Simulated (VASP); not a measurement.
# HfS2: band structure with PBE

HfS2:

```
Hf S
1.0
     3.63966    0.00000    0.00000
    -1.81983    3.15204    0.00000
     0.00000    0.00000    6.05556
Hf S
1 2
Direct
  0.00000 0.00000 0.00000
  0.33333 0.66667 0.23605
  0.66667 0.33333 0.76395
```

The cell is a database's computed one.

```yaml
Program: VASP 6.6.1
Task: band structure
Functional: PBE
Potentials_or_basis: VASP PAW PBE potentials, release 64 (Hf_pv, S)
Cutoff: 520 eV
k_mesh: 6 × 6 × 4
Occupations: fermi-dirac, width 0.05 eV
Spin: spin-orbit coupling, no magnetisation
Further_INCAR_settings: ALGO = Fast; EDIFF = 1e-07; NBANDS = 35
```

The pressure is 1.4 GPa, the largest force is 0.145 eV/Å and the valence electrons inside the program's atomic spheres are Hf 8.33; S 3.77.

Forces in eV/Å, atoms in the order of the input:
```
Hf   0.000  0.000  0.000
S    0.000  0.000  0.145
S    0.000  0.000 -0.145
```

Stress tensor (GPa, compression positive):
```
1.08 0.00 0.00
0.00 1.08 0.00
0.00 0.00 1.91
```

It took 7.4 min on 1 thread of Intel(R) Xeon(R) Platinum 8488C (Sapphire Rapids) (shared host), peak memory 0.39 GiB.

Caveat: this functional lacks dispersion, which binds the layers, so the pressure and a relaxed spacing across them are unreliable.
